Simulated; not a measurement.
Born–Oppenheimer molecular dynamics of a periodic cell of 32 atoms, HCl (host HCl, host structure Cmc2_1). It starts from an unrelaxed structure (largest force component 1.02 eV/Å).

Theory: DFT PBEsol, scalar-relativistic, plane waves, PAW. Settings: accuracy low, cutoff 420 eV, k mesh 1x1x1, fermi-dirac smearing 0.05 eV, no spin polarisation.

```yaml
ensemble: NVE (velocity Verlet)
time_step: 0.75 fs
steps_asked: 130
starting_velocities_drawn_for: 1400 K
seed: 694064
```

Frames 1.5 fs apart, positions in Å, forces in eV/Å.

Velocities at 0.0 fs (Å/ps):

```
H 26.60 -77.16 -62.94
H 43.97 -11.61 -31.56
Cl -0.97 5.41 -4.93
Cl -7.80 -8.83 3.58
H -4.69 -23.26 36.37
H -28.44 27.39 30.03
Cl 5.56 -11.33 -3.68
Cl -5.36 -4.03 4.67
H -7.69 -2.26 -39.96
H 50.55 66.96 -65.90
Cl -15.74 3.10 -2.88
Cl -7.22 2.57 8.39
H 36.46 -8.10 -63.49
H -25.98 -6.83 -49.78
Cl 1.28 1.04 -7.43
Cl -2.08 1.47 -0.64
H 31.31 -12.45 13.62
H -7.32 -14.36 19.42
Cl 13.55 1.94 -0.80
Cl 4.31 -4.72 1.88
H -16.26 -39.32 24.57
H 3.78 4.19 11.13
Cl 5.41 3.31 3.01
Cl -7.84 -1.54 -4.07
H 28.40 -33.80 14.54
H -27.60 -20.73 -23.66
Cl 7.47 -0.47 4.98
Cl 6.79 1.81 6.33
H -12.81 -20.79 34.53
H 19.73 -8.81 -0.90
Cl 2.51 10.81 -5.30
Cl -3.01 4.59 1.27
```

```xyz
32
Lattice="5.8833 -5.1035 0.0000 5.8833 5.1035 0.0000 0.0000 0.0000 10.8535" Properties=species:S:1:pos:R:3:forces:R:3 time_fs=0.0 energy_less_start_eV=0.000 T=1400
H 2.942 -2.138 0.922 0.00 -0.98 1.02
H 2.942 2.138 3.636 0.00 0.98 1.02
Cl 2.942 -1.276 0.000 0.00 0.83 -1.02
Cl 2.942 1.276 2.713 0.00 -0.83 -1.02
H 2.942 -2.138 6.349 0.00 -0.98 1.02
H 2.942 2.138 9.063 0.00 0.98 1.02
Cl 2.942 -1.276 5.427 0.00 0.83 -1.02
Cl 2.942 1.276 8.140 0.00 -0.83 -1.02
H 5.883 0.413 0.922 0.00 -0.98 1.02
H 5.883 4.690 3.636 0.00 0.98 1.02
Cl 5.883 1.276 0.000 0.00 0.83 -1.02
Cl 5.883 3.828 2.713 0.00 -0.83 -1.02
H 5.883 0.413 6.349 0.00 -0.98 1.02
H 5.883 4.690 9.063 0.00 0.98 1.02
Cl 5.883 1.276 5.427 0.00 0.83 -1.02
Cl 5.883 3.828 8.140 0.00 -0.83 -1.02
H 5.883 -4.690 0.922 0.00 -0.98 1.02
H 5.883 -0.413 3.636 0.00 0.98 1.02
Cl 5.883 -3.828 0.000 0.00 0.83 -1.02
Cl 5.883 -1.276 2.713 0.00 -0.83 -1.02
H 5.883 -4.690 6.349 0.00 -0.98 1.02
H 5.883 -0.413 9.063 0.00 0.98 1.02
Cl 5.883 -3.828 5.427 0.00 0.83 -1.02
Cl 5.883 -1.276 8.140 0.00 -0.83 -1.02
H 8.825 -2.138 0.922 0.00 -0.98 1.02
H 8.825 2.138 3.636 0.00 0.98 1.02
Cl 8.825 -1.276 0.000 0.00 0.83 -1.02
Cl 8.825 1.276 2.713 0.00 -0.83 -1.02
H 8.825 -2.138 6.349 0.00 -0.98 1.02
H 8.825 2.138 9.063 0.00 0.98 1.02
Cl 8.825 -1.276 5.427 0.00 0.83 -1.02
Cl 8.825 1.276 8.140 0.00 -0.83 -1.02
32
Lattice="5.8833 -5.1035 0.0000 5.8833 5.1035 0.0000 0.0000 0.0000 10.8535" Properties=species:S:1:pos:R:3:forces:R:3 time_fs=1.5 energy_less_start_eV=0.034 T=1393
H 2.982 -2.263 0.837 -0.01 -0.03 0.16
H 3.008 2.134 3.602 0.09 1.50 1.52
Cl 2.940 -1.268 -0.008 0.01 -0.14 -0.11
Cl 2.930 1.262 2.718 -0.09 -1.31 -1.55
H 2.935 -2.180 6.411 0.02 0.26 -0.33
H 2.899 2.186 9.115 0.02 -0.31 -0.35
Cl 2.950 -1.293 5.421 -0.02 -0.41 0.37
Cl 2.934 1.270 8.147 -0.02 0.56 0.33
H 5.872 0.398 0.875 0.02 -1.40 1.42
H 5.959 4.801 3.548 0.03 0.74 0.76
Cl 5.860 1.281 -0.005 -0.01 1.23 -1.41
Cl 5.872 3.831 2.726 -0.03 -0.57 -0.74
H 5.938 0.388 6.268 0.08 -1.77 1.73
H 5.844 4.694 9.003 -0.06 2.06 2.07
Cl 5.885 1.278 5.415 -0.09 1.61 -1.72
Cl 5.880 3.829 8.139 0.06 -1.89 -2.11
H 5.930 -4.717 0.952 -0.02 -0.13 0.08
H 5.872 -0.425 3.675 0.00 0.47 0.47
Cl 5.904 -3.825 -0.001 0.00 -0.03 -0.07
Cl 5.890 -1.283 2.716 0.00 -0.32 -0.48
H 5.859 -4.755 6.393 0.03 0.43 -0.49
H 5.889 -0.398 9.088 -0.01 0.25 0.22
Cl 5.891 -3.823 5.431 -0.02 -0.61 0.49
Cl 5.872 -1.278 8.134 0.02 -0.10 -0.21
H 8.867 -2.197 0.952 -0.03 0.11 -0.11
H 8.783 2.121 3.615 -0.09 1.88 1.95
Cl 8.836 -1.276 0.007 0.01 -0.32 0.10
Cl 8.835 1.278 2.722 0.10 -1.75 -2.00
H 8.806 -2.176 6.407 0.01 0.52 -0.59
H 8.855 2.136 9.073 0.03 1.00 1.01
Cl 8.829 -1.260 5.419 -0.01 -0.72 0.64
Cl 8.820 1.282 8.142 -0.03 -0.80 -1.05
32
Lattice="5.8833 -5.1035 0.0000 5.8833 5.1035 0.0000 0.0000 0.0000 10.8535" Properties=species:S:1:pos:R:3:forces:R:3 time_fs=3.0 energy_less_start_eV=0.219 T=1346
H 3.021 -2.387 0.755 -0.11 1.18 -0.51
H 3.076 2.159 3.599 0.05 0.79 0.80
Cl 2.939 -1.259 -0.015 0.11 -1.39 0.62
Cl 2.918 1.248 2.722 -0.04 -0.54 -0.84
H 2.928 -2.217 6.466 0.06 0.93 -1.15
H 2.857 2.228 9.160 0.11 -1.06 -1.11
Cl 2.958 -1.310 5.415 -0.06 -1.13 1.21
Cl 2.925 1.264 8.154 -0.10 1.42 1.09
H 5.861 0.353 0.857 0.02 -0.75 0.78
H 6.035 4.927 3.476 -0.15 -0.47 -0.04
Cl 5.836 1.286 -0.010 0.01 0.53 -0.76
Cl 5.862 3.834 2.737 0.15 0.69 0.10
H 5.995 0.326 6.221 0.07 -1.04 1.00
H 5.804 4.740 8.985 -0.07 1.45 1.40
Cl 5.887 1.281 5.403 -0.09 0.85 -0.97
Cl 5.877 3.830 8.136 0.07 -1.23 -1.48
H 5.977 -4.747 0.983 -0.08 0.55 -0.69
H 5.861 -0.427 3.724 0.03 -0.15 -0.31
Cl 5.924 -3.821 -0.003 0.03 -0.76 0.71
Cl 5.896 -1.291 2.718 -0.02 0.35 0.27
H 5.835 -4.813 6.427 0.12 1.20 -1.25
H 5.894 -0.378 9.119 -0.05 -0.42 -0.55
Cl 5.899 -3.818 5.436 -0.08 -1.41 1.24
Cl 5.860 -1.281 8.127 0.06 0.59 0.55
H 8.909 -2.253 0.980 -0.11 0.88 -0.84
H 8.740 2.142 3.633 -0.10 1.29 1.29
Cl 8.847 -1.277 0.015 0.06 -1.17 0.82
Cl 8.845 1.280 2.730 0.12 -1.16 -1.37
H 8.787 -2.203 6.454 0.06 1.23 -1.39
H 8.885 2.155 9.104 0.00 0.40 0.30
Cl 8.832 -1.244 5.411 -0.06 -1.51 1.48
Cl 8.816 1.289 8.143 -0.01 -0.13 -0.38
32
Lattice="5.8833 -5.1035 0.0000 5.8833 5.1035 0.0000 0.0000 0.0000 10.8535" Properties=species:S:1:pos:R:3:forces:R:3 time_fs=4.5 energy_less_start_eV=0.678 T=1233
H 3.058 -2.487 0.664 -0.23 1.98 -0.68
H 3.144 2.202 3.612 -0.23 -0.34 -0.24
Cl 2.937 -1.252 -0.023 0.24 -2.24 0.83
Cl 2.906 1.233 2.726 0.23 0.64 0.21
H 2.923 -2.235 6.498 0.09 1.11 -1.43
H 2.817 2.248 9.182 0.20 -1.32 -1.36
Cl 2.967 -1.328 5.411 -0.10 -1.36 1.48
Cl 2.917 1.259 8.162 -0.18 1.75 1.34
H 5.850 0.294 0.856 -0.01 0.30 -0.11
H 6.108 5.043 3.404 -0.45 -1.60 -0.47
Cl 5.812 1.292 -0.016 0.05 -0.58 0.16
Cl 5.851 3.838 2.749 0.45 1.86 0.56
H 6.052 0.243 6.196 -0.13 0.38 -0.11
H 5.762 4.816 8.996 0.08 -0.09 0.02
Cl 5.889 1.284 5.390 0.09 -0.62 0.17
Cl 5.874 3.830 8.133 -0.08 0.36 -0.09
H 6.021 -4.766 1.000 -0.16 0.86 -1.06
H 5.851 -0.432 3.766 0.07 -0.53 -0.85
Cl 5.944 -3.819 -0.004 0.07 -1.12 1.04
Cl 5.903 -1.298 2.721 -0.05 0.78 0.76
H 5.814 -4.845 6.434 0.20 1.43 -1.44
H 5.898 -0.366 9.138 -0.10 -0.73 -0.95
Cl 5.907 -3.814 5.441 -0.13 -1.66 1.44
Cl 5.848 -1.283 8.121 0.11 0.95 0.93
H 8.949 -2.291 0.991 -0.18 1.21 -1.11
H 8.695 2.190 3.678 0.10 0.01 -0.06
Cl 8.859 -1.279 0.022 0.11 -1.55 1.08
Cl 8.856 1.280 2.737 -0.06 0.14 -0.03
H 8.769 -2.204 6.471 0.12 1.42 -1.62
H 8.915 2.182 9.141 -0.10 -0.25 -0.49
Cl 8.836 -1.229 5.404 -0.10 -1.77 1.71
Cl 8.811 1.295 8.143 0.08 0.58 0.39
32
Lattice="5.8833 -5.1035 0.0000 5.8833 5.1035 0.0000 0.0000 0.0000 10.8535" Properties=species:S:1:pos:R:3:forces:R:3 time_fs=6.0 energy_less_start_eV=1.178 T=1111
H 3.091 -2.545 0.557 -0.32 2.30 -0.54
H 3.208 2.237 3.622 -0.54 -1.11 -0.87
Cl 2.936 -1.246 -0.030 0.35 -2.58 0.71
Cl 2.895 1.219 2.730 0.52 1.42 0.88
H 2.920 -2.229 6.499 0.10 0.96 -1.32
H 2.782 2.240 9.176 0.26 -1.26 -1.28
Cl 2.975 -1.346 5.407 -0.13 -1.23 1.32
Cl 2.909 1.255 8.170 -0.23 1.66 1.26
H 5.839 0.240 0.852 -0.05 1.07 -0.66
H 6.172 5.125 3.322 -0.69 -2.24 -0.53
Cl 5.789 1.298 -0.022 0.10 -1.37 0.75
Cl 5.840 3.843 2.762 0.72 2.48 0.63
H 6.107 0.168 6.169 -0.36 1.39 -0.73
H 5.722 4.890 9.009 0.27 -1.21 -0.85
Cl 5.891 1.287 5.377 0.31 -1.65 0.83
Cl 5.871 3.831 8.129 -0.26 1.48 0.82
H 6.063 -4.767 0.994 -0.21 0.84 -1.07
H 5.842 -0.448 3.791 0.09 -0.60 -1.05
Cl 5.965 -3.817 -0.004 0.09 -1.12 0.99
Cl 5.909 -1.305 2.723 -0.08 0.89 0.91
H 5.797 -4.846 6.412 0.24 1.32 -1.29
H 5.900 -0.369 9.137 -0.12 -0.71 -0.99
Cl 5.915 -3.811 5.447 -0.15 -1.52 1.29
Cl 5.836 -1.285 8.116 0.15 0.96 0.94
H 8.985 -2.304 0.977 -0.22 1.20 -1.05
H 8.652 2.238 3.723 0.34 -0.89 -0.95
Cl 8.870 -1.281 0.031 0.13 -1.51 1.03
Cl 8.866 1.281 2.745 -0.28 1.03 0.90
H 8.754 -2.176 6.454 0.15 1.30 -1.51
H 8.943 2.204 9.168 -0.21 -0.63 -1.00
Cl 8.840 -1.215 5.398 -0.12 -1.66 1.55
Cl 8.807 1.301 8.144 0.17 0.99 0.88
32
Lattice="5.8833 -5.1035 0.0000 5.8833 5.1035 0.0000 0.0000 0.0000 10.8535" Properties=species:S:1:pos:R:3:forces:R:3 time_fs=7.5 energy_less_start_eV=1.154 T=1116
H 3.116 -2.553 0.440 -0.35 2.11 -0.25
H 3.260 2.249 3.613 -0.76 -1.45 -1.09
Cl 2.935 -1.242 -0.036 0.38 -2.37 0.43
Cl 2.883 1.206 2.734 0.72 1.69 1.14
H 2.918 -2.203 6.472 0.07 0.48 -0.77
H 2.752 2.205 9.142 0.22 -0.78 -0.79
Cl 2.983 -1.365 5.404 -0.12 -0.71 0.72
Cl 2.901 1.252 8.179 -0.19 1.09 0.77
H 5.826 0.208 0.835 -0.08 1.41 -0.85
H 6.220 5.160 3.229 -0.82 -2.39 -0.39
Cl 5.765 1.303 -0.028 0.13 -1.70 0.96
Cl 5.830 3.849 2.774 0.86 2.58 0.48
H 6.155 0.122 6.127 -0.50 1.84 -0.91
H 5.688 4.939 9.004 0.39 -1.72 -1.19
Cl 5.893 1.289 5.364 0.46 -2.08 1.04
Cl 5.868 3.832 8.126 -0.38 1.94 1.21
H 6.099 -4.750 0.966 -0.21 0.50 -0.73
H 5.835 -0.477 3.793 0.09 -0.43 -0.90
Cl 5.985 -3.816 -0.004 0.06 -0.75 0.59
Cl 5.915 -1.311 2.727 -0.08 0.71 0.72
H 5.786 -4.820 6.361 0.19 0.78 -0.74
H 5.900 -0.387 9.116 -0.11 -0.41 -0.69
Cl 5.923 -3.809 5.454 -0.11 -0.90 0.75
Cl 5.825 -1.286 8.110 0.15 0.64 0.61
H 9.016 -2.291 0.942 -0.18 0.79 -0.65
H 8.616 2.268 3.748 0.52 -1.30 -1.31
Cl 8.881 -1.284 0.040 0.09 -1.00 0.64
Cl 8.876 1.282 2.752 -0.45 1.41 1.32
H 8.742 -2.119 6.404 0.12 0.76 -0.92
H 8.966 2.213 9.175 -0.28 -0.73 -1.16
Cl 8.843 -1.202 5.393 -0.09 -1.06 0.91
Cl 8.802 1.308 8.146 0.24 1.05 1.05
32
Lattice="5.8833 -5.1035 0.0000 5.8833 5.1035 0.0000 0.0000 0.0000 10.8535" Properties=species:S:1:pos:R:3:forces:R:3 time_fs=9.0 energy_less_start_eV=0.833 T=1192
H 3.134 -2.518 0.317 -0.23 1.12 0.17
H 3.296 2.231 3.581 -0.81 -1.38 -0.99
Cl 2.934 -1.238 -0.042 0.27 -1.35 0.01
Cl 2.873 1.193 2.739 0.76 1.54 1.06
H 2.918 -2.168 6.429 -0.01 -0.41 0.36
H 2.726 2.155 9.092 0.02 0.36 0.35
Cl 2.991 -1.385 5.401 -0.05 0.26 -0.44
Cl 2.892 1.250 8.189 0.01 -0.14 -0.37
H 5.812 0.207 0.800 -0.08 1.31 -0.73
H 6.251 5.144 3.127 -0.75 -1.95 -0.13
Cl 5.742 1.307 -0.032 0.14 -1.55 0.84
Cl 5.821 3.857 2.787 0.81 2.09 0.21
H 6.191 0.115 6.066 -0.53 1.79 -0.80
H 5.662 4.952 8.973 0.43 -1.76 -1.16
Cl 5.895 1.290 5.352 0.49 -1.96 0.93
Cl 5.864 3.834 8.124 -0.41 1.89 1.21
H 6.132 -4.723 0.923 -0.12 -0.21 0.00
H 5.830 -0.514 3.777 0.05 -0.01 -0.37
Cl 6.005 -3.815 -0.004 -0.03 0.03 -0.17
Cl 5.922 -1.317 2.731 -0.04 0.24 0.18
H 5.778 -4.778 6.296 0.01 -0.47 0.38
H 5.897 -0.414 9.080 -0.06 0.16 -0.05
Cl 5.931 -3.808 5.462 0.06 0.41 -0.35
Cl 5.813 -1.287 8.106 0.10 0.02 -0.03
H 9.044 -2.263 0.893 -0.03 -0.18 0.20
H 8.591 2.271 3.745 0.58 -1.36 -1.32
Cl 8.893 -1.288 0.049 -0.05 0.07 -0.22
Cl 8.886 1.285 2.761 -0.52 1.42 1.36
H 8.733 -2.048 6.337 -0.03 -0.53 0.50
H 8.984 2.207 9.156 -0.27 -0.54 -0.97
Cl 8.847 -1.189 5.389 0.05 0.30 -0.53
Cl 8.798 1.316 8.148 0.22 0.77 0.84
```

Of the whole run (98 fs, mean temperature of the second half 709 K): The conserved energy stayed within 0.7 meV per atom of its start (net change 0.09 meV per atom), so the integration is sound. The temperature averaged 0.51 of the 1400 K drawn at the start: a run that starts near a minimum puts about half its kinetic energy into the potential. A run of 0.098 ps of so small a system gives no equilibrium averages. Limits of this set-up: coarse k mesh, low accuracy level.

Run time: 5 min on 1 thread of Intel(R) Xeon(R) Platinum 8488C (Sapphire Rapids), on a shared host, peak memory 0.61 GiB.
